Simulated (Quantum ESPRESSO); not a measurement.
# NaMgF3 (Pm-3m) in Quantum ESPRESSO: reference runs, part 2 of 2

Quantum ESPRESSO 7.5. Earlier steps stand in the parts before.

## (3) Single point, PBE (atoms moved at random, drawn with an rms of 0.05 Å)

The input, pw.in:

```
&CONTROL
  calculation = 'scf'
  prefix = 'pwscf'
  outdir = './tmp'
  pseudo_dir = './pseudo'
  tprnfor = .true.
  tstress = .true.
  disk_io = 'nowf'
/
&SYSTEM
  ibrav = 0
  nat = 5
  ntyp = 3
  ecutwfc = 55
  ecutrho = 440
  nbnd = 24
  occupations = 'smearing'
  smearing = 'fd'
  degauss = 0.00367493
/
&ELECTRONS
  conv_thr = 1d-09
  electron_maxstep = 120
  mixing_beta = 0.5
/
ATOMIC_SPECIES
Mg    24.3050 Mg.pbe-n-kjpaw_psl.0.3.0.UPF
Na    22.9898 na_pbe_v1.5.uspp.F.UPF
F     18.9984 f_pbe_v1.4.uspp.F.UPF
CELL_PARAMETERS angstrom
   3.9508390000    0.0000000000    0.0000000000
   0.0000000000    3.9508390000    0.0000000000
   0.0000000000    0.0000000000    3.9508390000
ATOMIC_POSITIONS crystal
Mg     0.4821080000    0.5005670000    0.5166230000
Na     0.0080720000    0.0063790000   -0.0043660000
F     -0.0048790000    0.5002730000    0.5064950000
F      0.5063930000   -0.0015860000    0.4985590000
F      0.5031420000    0.5081790000   -0.0030700000
K_POINTS automatic
7 7 7 0 0 0
```

Potentials or basis: SSSP 1.3 efficiency PBE.

Launch:

```bash
$ OMP_NUM_THREADS=1 pw.x -in pw.in > pw.out
```

pw.out:

```text
This program is part of the open-source Quantum ESPRESSO suite
     for quantum simulation of materials; please cite
         "P. Giannozzi et al., J. Phys.:Condens. Matter 21 395502 (2009);
         "P. Giannozzi et al., J. Phys.:Condens. Matter 29 465901 (2017);
         "P. Giannozzi et al., J. Chem. Phys. 152 154105 (2020);
     in publications or presentations arising from this work. More details at

     file Mg.pbe-n-kjpaw_psl.0.3.0.UPF: wavefunction(s)  3S renormalized

     G-vector sticks info
     --------------------
     sticks:   dense  smooth     PW     G-vecs:    dense   smooth      PW
     Sum        1941     973    293                64973    22983    3743

     Using Slab Decomposition

     bravais-lattice index     =            0
     lattice parameter (alat)  =       7.4660  a.u.
     unit-cell volume          =     416.1641 (a.u.)^3
     number of atoms/cell      =            5
     number of atomic types    =            3
     number of electrons       =        32.00
     number of Kohn-Sham states=           24
     kinetic-energy cutoff     =      55.0000  Ry
     charge density cutoff     =     440.0000  Ry
     scf convergence threshold =      1.0E-09
     mixing beta               =       0.5000
     number of iterations used =            8  plain     mixing
     Exchange-correlation=  SLA  PW   PBX  PBC
                           (   1   4   3   4   0   0   0)

     celldm(1)=   7.466004  celldm(2)=   0.000000  celldm(3)=   0.000000
     celldm(4)=   0.000000  celldm(5)=   0.000000  celldm(6)=   0.000000

     crystal axes: (cart. coord. in units of alat)
               a(1) = (   1.000000   0.000000   0.000000 )
               a(2) = (   0.000000   1.000000   0.000000 )
               a(3) = (   0.000000   0.000000   1.000000 )

     reciprocal axes: (cart. coord. in units 2 pi/alat)
               b(1) = (  1.000000  0.000000  0.000000 )
               b(2) = (  0.000000  1.000000  0.000000 )
               b(3) = (  0.000000  0.000000  1.000000 )

     PseudoPot. # 1 for Mg read from file:
     Mg.pbe-n-kjpaw_psl.0.3.0.UPF
     Pseudo is Projector augmented-wave + core cor, Zval =  2.0
     Generated using "atomic" code by A. Dal Corso  v.5.0.99 svn rev. 10869
     Shape of augmentation charge: PSQ
     Using radial grid of 1129 points,  4 beta functions with:
                l(1) =   0
                l(2) =   0
                l(3) =   1
                l(4) =   1
     Q(r) pseudized with 0 coefficients

     PseudoPot. # 2 for Na read from file:
     na_pbe_v1.5.uspp.F.UPF
     Pseudo is Ultrasoft, Zval =  9.0
     Generated by new atomic code, or converted to UPF format
     Using radial grid of  819 points,  5 beta functions with:
                l(1) =   0
                l(2) =   0
                l(3) =   1
                l(4) =   1
                l(5) =   2
     Q(r) pseudized with  8 coefficients,  rinner =    1.250   1.250   1.250
                                                       1.250   1.250

     PseudoPot. # 3 for F  read from file:
     f_pbe_v1.4.uspp.F.UPF
     Pseudo is Ultrasoft, Zval =  7.0
     Generated by new atomic code, or converted to UPF format
     Using radial grid of  799 points,  4 beta functions with:
                l(1) =   0
                l(2) =   0
                l(3) =   1
                l(4) =   1
     Q(r) pseudized with  8 coefficients,  rinner =    0.950   0.950   0.950

     atomic species   valence    mass     pseudopotential
     Mg                2.00    24.30500     Mg( 1.00)
     Na                9.00    22.98980     Na( 1.00)
     F                 7.00    18.99840     F ( 1.00)

     No symmetry found

   Cartesian axes

     site n.     atom                  positions (alat units)
         1        Mg     tau(   1) = (   0.4821080   0.5005670   0.5166230  )
         2        Na     tau(   2) = (   0.0080720   0.0063790  -0.0043660  )
         3        F      tau(   3) = (  -0.0048790   0.5002730   0.5064950  )
         4        F      tau(   4) = (   0.5063930  -0.0015860   0.4985590  )
         5        F      tau(   5) = (   0.5031420   0.5081790  -0.0030700  )

     number of k points=   172  Fermi-Dirac smearing, width (Ry)=  0.0037

     Number of k-points >= 100: set verbosity='high' to print them.

     Dense  grid:    64973 G-vectors     FFT dimensions: (  50,  50,  50)

     Smooth grid:    22983 G-vectors     FFT dimensions: (  36,  36,  36)

     Initial potential from superposition of free atoms

     starting charge      31.9928, renormalised to      32.0000
     Starting wfcs are   21 randomized atomic wfcs +    3 random wfcs

     Self-consistent Calculation

     iteration #  1     ecut=    55.00 Ry     beta= 0.50
     Davidson diagonalization with overlap
     ethr =  1.00E-02,  avg # of iterations =  4.7

     total energy              =    -275.35616931 Ry
     estimated scf accuracy    <       0.52986117 Ry

     iteration #  2     ecut=    55.00 Ry     beta= 0.50
     Davidson diagonalization with overlap
     ethr =  1.66E-03,  avg # of iterations =  2.0
[... 43 lines left out ...]
     total energy              =    -275.51024995 Ry
     estimated scf accuracy    <          8.7E-09 Ry

     iteration #  9     ecut=    55.00 Ry     beta= 0.50
     Davidson diagonalization with overlap
     ethr =  2.73E-11,  avg # of iterations =  2.5

     End of self-consistent calculation

     Number of k-points >= 100: set verbosity='high' to print the bands.

     the Fermi energy is     1.8164 ev

!    total energy              =    -275.51024997 Ry
     estimated scf accuracy    <          6.0E-10 Ry
     smearing contrib. (-TS)   =      -0.00000000 Ry
     internal energy E=F+TS    =    -275.51024997 Ry

     The total energy is F=E-TS. E is the sum of the following terms:
     one-electron contribution =    -140.45125298 Ry
     hartree contribution      =      86.19976749 Ry
     xc contribution           =     -44.46854799 Ry
     ewald contribution        =    -145.50502499 Ry
     one-center paw contrib.   =     -31.28519149 Ry

     convergence has been achieved in   9 iterations

     Forces acting on atoms (cartesian axes, Ry/au):

     atom    1 type  1   force =     0.02536169   -0.00093928   -0.03155382
     atom    2 type  2   force =    -0.00421414   -0.00101608    0.00203224
     atom    3 type  3   force =    -0.00841056   -0.00203291   -0.00058324
     atom    4 type  3   force =    -0.00685585    0.00738761    0.00101204
     atom    5 type  3   force =    -0.00588113   -0.00339933    0.02909278

     Total force =     0.052278     Total SCF correction =     0.000020

     Computing stress (Cartesian axis) and pressure

          total   stress  (Ry/bohr**3)                   (kbar)     P=        4.93
   0.00003016   0.00000236   0.00000745            4.44        0.35        1.10
   0.00000236   0.00000224   0.00000074            0.35        0.33        0.11
   0.00000745   0.00000074   0.00006805            1.10        0.11       10.01

=------------------------------------------------------------------------------=
   JOB DONE.
=------------------------------------------------------------------------------=
```

It took 2.6 min on 1 thread of Arm Neoverse V1, shared host; peak memory 0.35 GiB.

What came out:

```yaml
Free_energy: -3748.5079 eV
Pressure: 0.5 GPa
Largest_force: 1.041 eV/Å
Band_gap_on_the_k_mesh: 5.95 eV, indirect (least direct gap 6.35 eV)
```

Forces on the atoms (eV/Å):
```
Mg   0.652 -0.024 -0.811
Na  -0.108 -0.026  0.052
F   -0.216 -0.052 -0.015
F   -0.176  0.190  0.026
F   -0.151 -0.087  0.748
```

Stress tensor (GPa, compression positive):
```
0.44 0.03 0.11
0.03 0.03 0.01
0.11 0.01 1.00
```

Levels at points of the mesh, in eV from the valence-band top:
```tsv
k point	band 14	band 15	band 16	band 17	band 18	band 19
(0.00, 0.00, 0.00)	-0.41	-0.41	-0.41	5.95	13.21	13.54
```

Caveat: an odd mesh through Γ misses points on the zone boundary, where band edges often lie.
